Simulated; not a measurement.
**K2S under changes of volume**

One of the cells (33.959 Å³/atom); the others are scaled copies at fixed shape and fractional positions:

```
CELL_PARAMETERS angstrom
0.00000 3.70694 3.70694
3.70694 0.00000 3.70694
3.70694 3.70694 0.00000
ATOMIC_POSITIONS crystal
K 0.25000 0.25000 0.25000
K 0.75000 0.75000 0.75000
S 0.00000 0.00000 0.00000
```

The cell is a database's computed one.

- Program: an electronic-structure code
- Functional: PBEsol
- Potentials or basis: all-electron LAPW, scalar-relativistic
- Cutoff: 130 eV (chosen from the basis error)
- Basis error allowed: 0.001 eV/atom
- k mesh: 6 × 6 × 6
- Occupations: fermi-dirac, width 0.05 eV
- Spin: no spin polarisation

```csv
volume (Å³/atom),energy over the lowest point (meV/atom),pressure (GPa),gap on the mesh (eV)
31.921,1.76,0.7,2.42
32.601,0.00,0.2,2.37
33.280,0.08,-0.2,2.32
33.959,1.81,-0.6,2.27
34.638,?,?,?
35.317,9.54,-1.2,2.18
35.997,15.23,-1.5,2.14
```

Task: What does the run at 34.638 Å³/atom give?

Result: Energy over the lowest point 5.01 meV/atom; pressure -0.9 GPa; gap on the mesh 2.22 eV.

Worked out: A Birch-Murnaghan fit of order 3 (a polynomial in V^(-2/3)) to the other rows has its minimum at 32.90 Å³/atom with B0 = V·E''(V) = 20 GPa and B' = 4.5. It gives 5.02 meV/atom at 34.638 Å³/atom, against the run's 5.01, and -dE/dV = -0.9 GPa, against -0.9. A straight line through the other rows of the gap, of slope -2.34 eV per unit of ln V, gives 2.23 eV, against the run's 2.22.

Energies are extrapolated to zero smearing.

A mesh can miss the band edges.

Time and hardware: 7 timed runs behind this (PBEsol single point; inputs of 3 atoms) took 2.1 to 2.4 s of wall time each (median 2.2 s), on 2 threads of Arm Neoverse V2. Launch command: `dft run input.yaml --threads 2 --pin off --max-ram 8192MiB --backend cpu --events-out ev --progress --plain --runs-dir out`. The hosts were shared, and the program was a development build.
